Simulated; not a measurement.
**SiC: the equilibrium cell**

The task: find the equilibrium cell of SiC, and whether it has a gap.

Method: DFT HSE06, scalar-relativistic, plane waves, PAW.

3 further runs of the same task are left out: 1 for a known fault of the program, 1 that didn't finish, 1 set aside as unsound or not needed.

### 1 The starting structure

It takes space group P6_3mc (No. 186, hexagonal). Conventional cell: a = 3.076 Å, b = 3.076 Å, c = 10.071 Å, α = 90.00°, β = 90.00°, γ = 120.00°. Si (site symmetry 3m) is surrounded by 4 C at 1.88 to 1.89 Å. Around C (site symmetry 3m) lie 4 Si at 1.88 to 1.89 Å.

Coordinates:

```cif
data_structure
_symmetry_space_group_name_H-M 'P 1'
_symmetry_Int_Tables_number 1
_cell_length_a 3.0757
_cell_length_b 3.0757
_cell_length_c 10.0706
_cell_angle_alpha 90.000
_cell_angle_beta 90.000
_cell_angle_gamma 120.000
_cell_volume 82.50
loop_
_atom_site_label
_atom_site_type_symbol
_atom_site_fract_x
_atom_site_fract_y
_atom_site_fract_z
_atom_site_occupancy
Si1 Si 0.66667 0.33333 0.93784 1
Si2 Si 0.33333 0.66667 0.43784 1
Si3 Si 0.00000 0.00000 0.68789 1
Si4 Si 0.00000 0.00000 0.18789 1
C1 C 0.66667 0.33333 0.74980 1
C2 C 0.33333 0.66667 0.24980 1
C3 C 0.00000 0.00000 0.50046 1
C4 C 0.00000 0.00000 0.00046 1
```

The structure comes from the Materials Project (structure only).

(A quick probe on a coarse mesh, which set the mesh and smearing, is not shown.)

### 3 Relaxing cell and atoms

input.yaml

```yaml
crystal:
  lattice:
    - [3.07569415, 0.0, 0.0]
    - [-1.53784707, 2.66362927, 0.0]
    - [0.0, 0.0, 10.07064648]
  atoms:
    - { symbol: Si, position: [0.66666667, 0.33333333, 0.93784198] }
    - { symbol: Si, position: [0.33333333, 0.66666667, 0.43784198] }
    - { symbol: Si, position: [0.0, 0.0, 0.68789438] }
    - { symbol: Si, position: [0.0, 0.0, 0.18789438] }
    - { symbol: C, position: [0.66666667, 0.33333333, 0.74980259] }
    - { symbol: C, position: [0.33333333, 0.66666667, 0.24980259] }
    - { symbol: C, position: [0.0, 0.0, 0.50046005] }
    - { symbol: C, position: [0.0, 0.0, 0.00046005] }
basis:
  ecutwfc: 420
kpoints:
  mp_grid: { grid: [12, 12, 4] }
hamiltonian:
  xc: hse06
scf:
  occupations: { method: gaussian, width: 0.02 }
output:
  forces: true
  stress: true
  eigenvalues: true
relax:
  adjacent_minimum: "off"
  f_tol: 0.005
  max_steps: 80
  cell: { stress_tol: 0.05 }
```

On the command line:

```console
$ dft run input.yaml --threads 8 --pin off --max-ram 20480MiB --backend cpu --events-out ev --progress --plain --runs-dir out
```

Before running it: what results should come out? Wanted: relaxed cell; volume; energy, smearing taken to zero; gap on the mesh; remaining pressure.

As calculated:

```
                      quantity                                                                        value
                  relaxed cell  a = 3.073 Å, b = 3.073 Å, c = 10.057 Å, α = 90.00°, β = 90.00°, γ = 120.00°
          space group (0.01 Å)                                                             P6_3mc (No. 186)
                        volume                                                                10.28 Å³/atom
energy, smearing taken to zero                                                            -443.8970 eV/atom
               gap on the mesh                                                                      3.15 eV
            remaining pressure                                                                     0.00 GPa
```

In words: Relaxation left the volume within 0.5 % of the start. Against the measured lattice constant a of SiC, 3.0806 Å (300 K; a printed reference work, textbook), the calculated 3.073 Å is off by -0.3 %. The measured c of this compound is far from this cell's, so the row may belong to another stacking. Against the measured lattice constant c of SiC, 15.1173 Å (300 K; a printed reference work, textbook), the calculated 10.057 Å is off by -33.5 %. So large a difference can come from the functional (as between layers that it hardly binds), but also from another choice of axes, another phase or a misread value. That is the cell relaxed with HSE06, without thermal expansion or zero-point motion. The mesh shows a gap of 3.15 eV. 

**Sources of the measured values.**

The hexagonal space group P6₃mc covers several stackings of SiC, so each value below belongs to the polytype named.

For 6H at 292 K, polarised infrared reflectance puts the E1(TO) mode at 797.5 cm⁻¹ and the LO mode for E ⊥ c at a wavelength of 10.26 µm [2]. The TO value is a one-oscillator fit to a gray crystal, with reflectance scaled to a 97% maximum; the colour is linked to impurities that should not affect the main band [2].

For E ∥ c, A1(TO) is fitted at 787.8 cm⁻¹; its position is hard to constrain but clearly below that for E ⊥ c [2]. The corresponding A1(LO) is 966.9 cm⁻¹ with one oscillator and 968.9 cm⁻¹ with four [2]. Compiled 6H dielectric constants along c are 10.03 (static) and 6.70 (high-frequency) [3]. Their ratio, about 1.5, matches the squared LO/TO frequency ratio; this is a consistency check rather than independent support, since static constants of SiC are commonly derived from phonon frequencies by this very relation.

The four-oscillator fit adds weak features at 836.0 (broad), 883.7 and 888.5 cm⁻¹; the source suggests that impurities are connected with the strength of the folded modes [2]. A synthetic moissanite gem shows a further weak mode at 970.0 cm⁻¹ for E ⊥ c, which the source finds consistent with zone folding [2].

Hard X-ray photoemission from n-type 4H wafers, through about 10 nm of annealed SiO₂ on the Si face, gives C 1s at 282.7 eV, alike for four annealing atmospheres [6]. For the N₂-annealed sample, Si 1s lies at 1840.5 ± 0.1 eV, and Si 2s at 151.8 and 151.9 ± 0.1 eV with 6 and 4 keV photons [6]. These energies depend on the Fermi level, so splittings compare better with theory than absolute positions.

Compiled 6H bond lengths are 1.886 Å (three bonds) and 1.894 Å (along the stacking axis) [7]. Compiled cyclotron-resonance masses for 6H are 0.66 ± 0.02 (perpendicular) and 1.85 ± 0.03 m₀ (parallel) for holes, and 0.48 ± 0.02 m₀ for electrons (perpendicular) [8].

The compiled 6H indirect gap, 3.02 eV, is labelled room temperature [4] but matches the known low-temperature excitonic gap. Zero-point motion and exciton binding both place such an edge below a static quasiparticle gap.

Raman lines of a natural 6H grain from siliceous breccia include A1(LO) at 963.0 ± 0.3 cm⁻¹, below both infrared results, and E2(TO) at 762.0 and 783.0 ± 0.3 cm⁻¹ [1]. The E2 lines are unusual, lying some 5 cm⁻¹ below their customary positions.

Several compiled values are doubtful. The 4H c axis of 10.053 Å [3] is roughly 0.3% short. The 6H expansion along a, 4.3 × 10⁻⁶ /K [5], is too high for room temperature, where about 3 × 10⁻⁶ /K is usual. The 4H exciton binding energy of 35 meV [9] compares with a usual 20 meV. The 6H "optical phonon energy" of 0.104 eV [10] falls between the zone-centre TO and LO energies and represents neither.

Sources

[1] "Insight into the structural, elastic and electronic properties of a new orthorhombic 6O-SiC polytype" (2020, doi:10.1038/s41598-020-64415-4)
[2] "Optical properties of silicon carbide for astrophysical applications I. New laboratory infrared reflectance spectra and optical constants" (2008, arXiv:0803.1210)
[3] a printed reference work, on basic parameters of silicon carbide polytypes
[4] a printed reference work, on semiconductor band gaps, excitons and lattice parameters
[5] a printed reference work, on material properties of III-nitride semiconductors and SiC
[6] "Effects of nitridation on SiC/SiO$_2$ structures studied by hard X-ray photoelectron spectroscopy" (2019, arXiv:1912.06592)
[7] a printed reference work, on structural, mechanical and thermal properties of silicon carbide polytypes
[8] a printed reference work, on effective masses and transport in group IV semiconductors
[9] a printed reference work, on zinc oxide ultraviolet photodetectors and wide-gap semiconductors
[10] a printed reference work, on MESFET devices and semiconductor material properties

A printed reference work, textbook reports, for a bulk crystal of SiC at 300 K: lattice constant a 3.0806 Å; lattice constant c 15.1173 Å.

Wall time of the runs with 8 atoms in the input: HSE06 single point, 16 s; HSE06 cell relaxation, 9.5 min. They ran on 8 threads of Intel Xeon Platinum 8259CL (Skylake/Cascade Lake). The times give a sense of scale, and aren't a controlled comparison. The hosts were shared, so the times are rough. The program was a development build.
